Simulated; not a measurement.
Crystal: MnO2.

```xyz
3
Lattice="1.4284 0.8247 4.5839 -1.4284 0.8247 4.5839 0.0000 -1.6494 4.5839" Properties=species:S:1:pos:R:3 pbc="T T T"
Mn    0.0000    0.0000    0.0000
O     0.0000    0.0000   10.1163
O     0.0000    0.0000    3.6355
```

Measurements of this composition are mostly on another form, of space group No. 136.

Base run:

| Quantity | Value |
| --- | --- |
| Program | unnamed code |
| Functional | PBEsol |
| Potentials or basis | all-electron LAPW, scalar-relativistic |
| Cutoff | 418 eV (chosen from the basis error) |
| Basis error allowed | 0.002 eV/atom |
| k mesh | 11 × 11 × 11 |
| Occupations | fermi-dirac, width 0.05 eV |
| Spin | collinear spin, ferromagnetic start |
| Starting moments | [4.0, 0.0, 0.0] μB |

Its results: band gap on the k mesh 0.78 eV, indirect (least direct gap 0.85 eV); pressure -2.0 GPa; net moment 3.00 μB per cell; site moments Mn +2.72; O +0.05 μB; largest force 0.161 eV/Å.

The run is repeated on the same cell with these changes: functional from PBEsol to r2SCAN. What comes out?

Band gap on the k mesh 1.99 eV, indirect (least direct gap 2.09 eV); pressure -0.8 GPa; net moment 3.00 μB per cell; site moments Mn +2.81; O +0.02 μB; largest force 0.088 eV/Å.

r2SCAN gives the wider gap, since meta-GGAs in the generalised Kohn-Sham scheme recover part of the derivative discontinuity.

Caveats: a cell with one magnetic atom can't hold antiferromagnetic order, which such compounds often take.

A k mesh can miss the band edges.

Wall time of the runs with 3 atoms in the input: PBEsol band structure, 15 s; r2SCAN band structure, 20 s. They ran on 4 threads of Intel Xeon 6975P-C (Granite Rapids). Launch command: `dft run input.yaml --threads 4 --pin off --max-ram 12288MiB --backend cpu --events-out ev --progress --plain --runs-dir out`. This isn't a like-for-like benchmark. The hosts were shared, so the times are rough. The program was a development build.
